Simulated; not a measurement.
Space group P6/mmm (No. 191). a = 3.126 Å, b = 3.126 Å, c = 3.484 Å, α = 90.00°, β = 90.00°, γ = 120.00°
```
atom site symmetry x y z
  Sc    1a     6/mmm  0.0000  0.0000  0.0000
   B    2d      -6m2  0.3333  0.6667  0.5000
```

Equation of state of this ScB$_{2}$ structure (not necessarily the ground state), with shape and atoms relaxed at each volume where symmetry leaves them free. It has no gap at any of these volumes. All numbers below come from an electronic-structure code, DFT PBEsol, scalar-relativistic, plane waves, PAW.

Plane waves to 420 eV, a k mesh through Γ of 18×18×12 on the computed 3-atom cell and Gaussian smearing (0.10 eV); no spin polarisation.

| V (Å³/atom) | E − E(largest V) (meV/atom) | P (GPa) |
| --- | --- | --- |
| 9.238 | 4.16 | 13.86 |
| 9.532 | -14.31 | 6.43 |
| 9.827 | -20.06 | 0.00 |
| 10.122 | -14.79 | -5.56 |
| 10.417 | 0.00 | -10.37 |

Task: Fit a third-order Birch–Murnaghan equation to E(V).

Result: V0 = 9.83 Å³/atom, B0 = 199 GPa, B0' = 3.8.

Wall time of the runs with 3 atoms in the input, where recorded: PBEsol fixed-volume relaxation (4 runs), 48 to 56 s each; PBEsol cell relaxation, 96 s. They ran on one thread of AMD EPYC 7571. The times give a sense of scale, and aren't a controlled comparison. The hosts were shared, and the program was a development build.
